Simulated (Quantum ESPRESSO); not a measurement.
Crystal: MnBr2.

```xyz
3
Lattice="3.8200 0.0000 0.0000 -1.9100 3.3082 0.0000 0.0000 0.0000 6.1900" Properties=species:S:1:pos:R:3 pbc="T T T"
Br    1.9100    1.1027    4.6425
Br    0.0000    2.2055    1.5475
Mn    0.0000    0.0000    0.0000
```

Program: Quantum ESPRESSO 7.5. Alike in all runs: task band structure; spin collinear, ferromagnetic start; cell as given; smearing fermi-dirac 0.05 eV.

Q: Order these runs on this cell by their band gap on the k mesh, lowest first.
A. level r2SCAN; potentials or basis SG15 PBE 1.2; k mesh 6 × 6 × 4; cutoff (eV) 952; SCF threshold 1e-08 Ry; symmetry off
B. level PBEsol; potentials or basis GBRV 1.5 PBEsol; k mesh 8 × 8 × 5; cutoff (eV) 612; SCF threshold 6e-10 Ry
C. level LDA; potentials or basis GBRV 1.5 LDA; k mesh 8 × 8 × 5; cutoff (eV) 612; form of the LDA correlation PZ81; SCF threshold 6e-10 Ry

A: C (1.11 eV), B (1.40 eV), A (2.88 eV).

Caveats: some levels on the path didn't converge.

Time and hardware: 3 timed runs behind this (inputs of 3 atoms) took 1.7 to 15 min of wall time each, on 2 to 4 MPI ranks of AMD EPYC 7R43 (Zen 3) or Arm Neoverse V2. The hosts were shared with other jobs, which can slow a run.
